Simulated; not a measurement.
# AlClO: band gap under strain

Aim: follow the gap of the published phase of AlClO through these states: +1.7 % shear in the xy plane. The table at the end shows which levels were run.

Code: an electronic-structure code. PAW datasets, plane waves. Computed at 0 K without zero-point motion; spin polarisation is off.

### 1 Starting point

The unstrained cell was relaxed with r2SCAN+rVV10; in each strained cell the atoms were relaxed again with r2SCAN+rVV10. Names of k-points are those of the unstrained zone, where strain can split equivalent points. First state: +1.7 % shear in the xy plane.

It is monoclinic, P2/c (No. 13); a = 3.143 Å, b = 7.784 Å, c = 4.747 Å, β = 130.5° in the conventional setting, 14.72 Å³ an atom. Around Al lie 4 O at 1.86–1.98 Å and 2 Cl at 2.29 Å; around Cl lie 2 Al at 2.29 Å; around O lie 4 Al at 1.86–1.98 Å.

Coordinates:

```cif
data_structure
_symmetry_space_group_name_H-M 'P2/c'
_symmetry_Int_Tables_number 13
_cell_length_a 3.1427
_cell_length_b 7.7841
_cell_length_c 4.7467
_cell_angle_alpha 90.000
_cell_angle_beta 130.482
_cell_angle_gamma 90.000
_cell_volume 88.32
loop_
_atom_site_label
_atom_site_type_symbol
_atom_site_symmetry_multiplicity
_atom_site_Wyckoff_symbol
_atom_site_fract_x
_atom_site_fract_y
_atom_site_fract_z
_atom_site_occupancy
Al1 Al 2 f 0.50000 0.89438 0.25000 1
Cl1 Cl 2 e 0.00000 0.67959 0.25000 1
O1 O 2 e 0.00000 0.04961 0.25000 1
```

From earlier runs on the unstrained cell: PBE 5.86 eV, r2SCAN 6.70 eV, HSE06 7.41 eV; a = 3.143 Å, b = 3.611 Å, c = 7.784 Å.

### 2 +1.7 % shear in the xy plane: PBE

Input file input.yaml:

```yaml
crystal:
  lattice:
    - [3.1425607253, 0.0265546381, 0.0]
    - [0.0305111268, 3.610784237, 0.0]
    - [0.0, 0.0, 7.78405495]
  atoms:
    - { symbol: Al, position: [0.0, 0.5, 0.1056178872] }
    - { symbol: Al, position: [0.5, 0.0, 0.8943821128] }
    - { symbol: Cl, position: [0.5, 0.5, 0.3204123505] }
    - { symbol: Cl, position: [0.0, 0.0, 0.6795876495] }
    - { symbol: O, position: [0.5, 0.5, 0.9503858997] }
    - { symbol: O, position: [0.0, 0.0, 0.0496141003] }
kpoints:
  mp_grid: { grid: [8, 8, 4] }
  band_path:
    path:
      - [0.0, 0.0, 0.0]
      - [0.5, 0.0, 0.0]
      - [0.5, 0.5, 0.0]
      - [0.0, 0.5, 0.0]
      - [0.0, 0.0, 0.5]
      - [0.5, 0.0, 0.5]
      - [0.5, 0.5, 0.5]
      - [0.0, 0.5, 0.5]
      - [0.421875, 0.0, -0.5]
    npoints: 1
hamiltonian:
  xc: pbe
scf:
  occupations: { method: fermi_dirac, width: 0.02 }
  n_extra_bands: 5
output:
  forces: true
  stress: true
  eigenvalues: true
```

Command:

```console
$ dft run input.yaml --threads 4 --pin off --max-ram 4608MiB --backend cpu --events-out ev --progress --plain --runs-dir out
```

Standard output (excerpt; [...] marks lines left out):

```text
Warning: RAYON_NUM_THREADS=4 ignored (pool sized by the plan → 4); use --threads N
scf.n_extra_bands = 5 over 16 filled bands (N_el = 32.0): the run solves 21 bands
[...]
Pseudopotentials: kind: paw
Pseudopotential: Al, paw, valence charge 3, recommended cutoff 420 eV (normal), Al.paw
Pseudopotential: Cl, paw, valence charge 7, recommended cutoff 420 eV (normal), Cl.paw
Pseudopotential: O, paw, valence charge 6, recommended cutoff 420 eV (normal), O.paw
Functional definition: PBE
[...]
Crystal: 6 atoms, lattice volume = 88.320 Å³
Basis set: ecut = 420 eV, 1715 PW (Γ), exchange–correlation on 48×50×108 points (8 copies of the dense FFT grid, shifted against one another)
Bands: 21, of which v1, the nominal top of the filled ones, is band 16 counted from 1 (15 counted from 0)
Symmetry: 4 space group operations
Space group: P2/c (ITA 13), of the structure as read, at distance tolerance 4.5e-5 Å
k-points: 102 of 256
[...]
SCF iter   1: F=—  HF=-4377.867305 eV  |F-HF|=—  |Δ(HF+E_count)|=         —  Δρ=1.68e-3  dr2=1.33e-3  ethr=1.77e-3  ⟨swp⟩=7.6  Hψ=12934  notcnv=0
[...]
SCF iter   7: F=-4377.867904 eV  HF=-4377.867904 eV  |F-HF|=5.89e-9  |Δ(HF+E_count)|=   6.54e-8  Δρ=3.09e-6  dr2=3.09e-9  ethr=3.13e-10  ⟨swp⟩=9.0  Hψ=9350  notcnv=0
[...]
NSCF: frozen V_eff on 9 k-points
SCF converged after 7 iterations
Free energy (F): -4377.867904 eV
[...]
E sigma→0 (E₀):  -4377.867904 eV
Fermi energy:    6.884726 eV
[...]
--- Forces (eV/Å), atoms counted from 1 ---
  atom   1  Al     0.00000000     0.00000000     0.16017861
  atom   2  Al    -0.00000000     0.00000000    -0.16017861
  atom   3  Cl    -0.00000000     0.00000000     0.13535815
  atom   4  Cl     0.00000000     0.00000000    -0.13535815
  atom   5  O     -0.00000000     0.00000000    -0.10741466
  atom   6  O      0.00000000     0.00000000     0.10741466
[...]
--- Stress (GPa, compression-positive) ---
        3.985805      -1.636342       0.000000
       -1.636341       5.140006       0.000000
        0.000000       0.000000       4.059716
  P = ⅓ Tr σ = 4.3952 GPa (43.952 kbar)
--- Band table (eV; the first three rows and the last of 102) ---
  k-point 0: bands = ["-15.1712", "-12.5011", "-9.9480", "-9.9149", "-1.9762", "-0.9159", "-0.0179", "0.7012", "1.5678", "1.9161", "3.0652", "3.3246", "3.5580", "3.5719", "3.6425", "3.7161", "9.8016", "10.9626", "11.8716", "12.8140", "13.9261"]
[...]
```

It took 6.6 s on 4 threads of Arm Neoverse N1, shared host; peak memory 0.46 GiB.

The PBE gap is 5.86 eV and indirect ((0.42, 0.00, -0.50) to Γ), with 6.09 eV as the least direct one.

Near the gap, in eV above the top of the last filled band v; c is the band after it:

```tsv
point	v−1	v	c	c+1
Γ	-0.30	-0.23	5.86	7.02
X	-0.04	-0.04	7.00	7.00
S	-0.83	-0.72	7.43	7.44
Y	-0.28	-0.28	7.72	7.72
Z	-0.33	-0.22	6.70	6.96
U	-0.04	-0.04	7.00	7.00
```

### 3 +1.7 % shear in the xy plane: r2SCAN

input.yaml, as its differences from that of step 2:

```diff
@@ -27,5 +27,5 @@
 hamiltonian:
-  xc: pbe
+  xc: r2scan
 scf:
-  occupations: { method: fermi_dirac, width: 0.02 }
+  occupations: { method: fixed }
   n_extra_bands: 5
@@ -35 +35,5 @@
   eigenvalues: true
+  write_density: true
+  write_potential: true
+  elf: true
+  volumetric_format: npy
```

Command:

```console
$ dft run input.yaml --threads 4 --pin off --max-ram 4608MiB --backend cpu --events-out ev --progress --plain --runs-dir out
```

Standard output (excerpt; [...] marks lines left out):

```text
Warning: RAYON_NUM_THREADS=4 ignored (pool sized by the plan → 4); use --threads N
scf.n_extra_bands = 5 over 16 filled bands (N_el = 32.0): the run solves 21 bands
[...]
[... 1 set-up line as earlier in the session ...]
Pseudopotential: Al, paw, valence charge 3, recommended cutoff 500 eV (meta_gga), Al.paw
Pseudopotential: Cl, paw, valence charge 7, recommended cutoff 500 eV (meta_gga), Cl.paw
Pseudopotential: O, paw, valence charge 6, recommended cutoff 500 eV (meta_gga), O.paw
Functional definition: r2SCAN
[...]
Crystal: 6 atoms, lattice volume = 88.320 Å³
Basis set: ecut = 500 eV, 2255 PW (Γ), exchange–correlation on 96×108×240 points (64 copies of the dense FFT grid, shifted against one another)
Bands: 21, of which v1, the nominal top of the filled ones, is band 16 counted from 1 (15 counted from 0)
[... 2 set-up lines as earlier in the session ...]
[...]
NSCF: frozen V_eff on 9 k-points
SCF converged after 7 iterations
Free energy (F): -4395.589411 eV
[...]
E sigma→0 (E₀):  -4395.589411 eV
Fermi energy:    3.558098 eV
[...]
--- Forces (eV/Å), atoms counted from 1 ---
  atom   1  Al     0.00000000     0.00000000     0.00480184
  atom   2  Al    -0.00000000     0.00000000    -0.00480184
  atom   3  Cl    -0.00000000     0.00000000    -0.02969128
  atom   4  Cl     0.00000000     0.00000000     0.02969128
  atom   5  O     -0.00000000     0.00000000     0.00164965
  atom   6  O      0.00000000     0.00000000    -0.00164965
[...]
--- Stress (GPa, compression-positive) ---
        0.789144      -1.741185       0.000000
       -1.741184       0.960629       0.000000
        0.000000       0.000000       0.845320
  P = ⅓ Tr σ = 0.8650 GPa (8.650 kbar)
--- Band table (eV; the first three rows and the last of 102) ---
  k-point 0: bands = ["-16.5824", "-13.9498", "-10.9347", "-10.8885", "-2.4964", "-1.3400", "-0.5255", "0.2682", "1.1061", "1.4758", "2.6219", "2.9329", "3.1527", "3.1812", "3.2569", "3.3287", "10.2691", "11.4191", "12.1608", "13.2142", "14.3081"]
[...]
```

Run time: 17 s. Hardware: 4 threads of Arm Neoverse N1, shared host; peak memory 0.64 GiB.

The r2SCAN gap is 6.70 eV and indirect ((0.42, 0.00, -0.50) to Γ), with 6.94 eV as the least direct one.

Stress along x, y, z: 0.79, 0.96, 0.85 GPa (compression positive); off the diagonal xy, xz, yz: -1.74, 0.00, 0.00 GPa.

### 4 +1.7 % shear in the xy plane: HSE06

input.yaml, as its differences from that of step 3:

```diff
@@ -13,3 +13,3 @@
 kpoints:
-  mp_grid: { grid: [8, 8, 4] }
+  mp_grid: { grid: [6, 4, 2] }
   band_path:
@@ -27,3 +27,3 @@
 hamiltonian:
-  xc: r2scan
+  xc: hse06
 scf:
@@ -35,5 +35 @@
   eigenvalues: true
-  write_density: true
-  write_potential: true
-  elf: true
-  volumetric_format: npy
```

Command:

```console
$ dft run input.yaml --threads 4 --pin off --max-ram 4608MiB --backend cpu --events-out ev --progress --plain --runs-dir out
```

Standard output (excerpt; [...] marks lines left out):

```text
Warning: output.stress: scf.convergence.dr2_threshold = 1e-7 eV (the SCF's general default) is looser than the 6e-10 eV advised for a printed stress (1e-10 eV for each atom of the cell: 6). What an SCF threshold leaves in a stress goes as its square root, and in the free energy as the [...]
Warning: output.stress: scf.exx.energy_threshold = 1e-6 eV is looser than the 6e-8 eV advised for a stress under a hybrid functional (1e-8 eV for each atom of the cell: 6). Every SCF of the exchange loop can meet its threshold on dr2 while the loop round them stops early: no threshold on [...]
Warning: RAYON_NUM_THREADS=4 ignored (pool sized by the plan → 4); use --threads N
scf.n_extra_bands = 5 over 16 filled bands (N_el = 32.0): the run solves 21 bands
[...]
[... 4 set-up lines as earlier in the session ...]
Functional definition: HSE06
[...]
NSCF: frozen V_eff on 9 k-points
hybrid SCF converged: 2 outer / 11 inner (+2 warm-up), last move |dexx| = 1.05e-7 eV, tail = 2.82e-9 eV
Stability not checked: this state was not tested for a lower state beside it, because the functional holds exact exchange (a hybrid, or Hartree-Fock), whose exchange loop this test does not read (fock_operator; see scf.lower_state_search)
Free energy (F): -4380.088961 eV
Frozen-core exchange: fock
[...]
E sigma→0 (E₀):  -4380.088961 eV
Fermi energy:    2.877157 eV
[...]
--- Forces (eV/Å), atoms counted from 1 ---
  atom   1  Al    -0.00000000     0.00000000    -0.02957713
  atom   2  Al     0.00000000     0.00000000     0.02957713
  atom   3  Cl     0.00000000     0.00000000    -0.12417850
  atom   4  Cl    -0.00000000     0.00000000     0.12417850
  atom   5  O     -0.00000000     0.00000000     0.04028407
  atom   6  O      0.00000000     0.00000000    -0.04028407
[...]
--- Stress (GPa, compression-positive) ---
        0.307555      -1.725195      -0.000000
       -1.725195       0.871388      -0.000000
       -0.000000      -0.000000       0.693934
  P = ⅓ Tr σ = 0.6243 GPa (6.243 kbar)
--- Band table (eV; the first three rows and the last of 28) ---
  k-point 0: bands = ["-18.0333", "-15.2429", "-12.2037", "-12.1585", "-3.5966", "-2.3779", "-1.5141", "-0.5122", "0.1986", "0.5921", "1.8280", "2.2434", "2.4938", "2.5870", "2.6108", "2.7258", "10.3243", "11.4985", "12.3150", "13.4030", "14.4879"]
[...]
```

It took 69 s on 4 threads of Arm Neoverse N1, shared host; peak memory 1.7 GiB.

HSE06 gives an indirect gap of 7.41 eV, from (0.42, 0.00, -0.50) to Γ; the least direct gap is 7.60 eV.

### 5 What strain did

Least gap in eV (negative: overlap), with the change from the unstrained cell in brackets:

```
                       state  volume change (%)           PBE        r2SCAN         HSE06
+1.7 % shear in the xy plane               -0.0  5.86 (+0.00)  6.70 (+0.00)  7.41 (+0.00)
```

The HSE06 gap hardly moves: by 0.004 eV at most. PBE and HSE06 differ by 1.56 eV on the unstrained gap, and by at most 0.00 eV on its change.
